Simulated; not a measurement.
# BePd under changes of volume

One of the cells (11.130 Å³/atom); the others are scaled copies at fixed shape and fractional positions:

```xyz
2
Lattice="2.8130 0.0000 0.0000 0.0000 2.8130 0.0000 0.0000 0.0000 2.8130" Properties=species:S:1:pos:R:3 pbc="T T T"
Pd    1.4065    1.4065    1.4065
Be    0.0000    0.0000    0.0000
```

| Property | Result |
| --- | --- |
| Program | unnamed code |
| Functional | PBEsol |
| Potentials or basis | built-in PAW |
| Cutoff | 420 eV (not typed: the program's choice for these potentials) |
| k mesh | 9 × 9 × 9 |
| Occupations | fermi-dirac, width 0.05 eV |
| Spin | no spin polarisation |

```tsv
volume (Å³/atom)	energy over the lowest point (meV/atom)	pressure (GPa)
10.462	13.91	9.6
10.684	?	?
10.907	0.00	0.7
11.130	1.70	-3.1
11.352	8.38	-6.4
11.575	19.49	-9.4
11.797	34.57	-12.1
```

What does the run at 10.684 Å³/atom give?

Energy over the lowest point 3.85 meV/atom; pressure 4.9 GPa.

Worked out: A Birch-Murnaghan fit of order 3 (a polynomial in V^(-2/3)) to the other rows has its minimum at 10.95 Å³/atom with B0 = V·E''(V) = 193 GPa and B' = 4.5. It gives 3.87 meV/atom at 10.684 Å³/atom, against the run's 3.85, and -dE/dV = 4.9 GPa, against 4.9.

Energies are extrapolated to zero smearing.

Caveats: the PAW data sets come from PBE, with cores solved anew for the run's functional, which leaves a small shift of forces and pressure.

Time and hardware: 7 timed runs behind this (PBEsol single point; inputs of 2 atoms) took 0.44 to 0.56 s of wall time each (median 0.45 s), on 2 threads of Arm Neoverse V2. Launch command: `dft run input.yaml --threads 2 --pin off --max-ram 5632MiB --backend cpu --events-out ev --progress --plain --runs-dir out`. The hosts were shared, and the program was a development build.
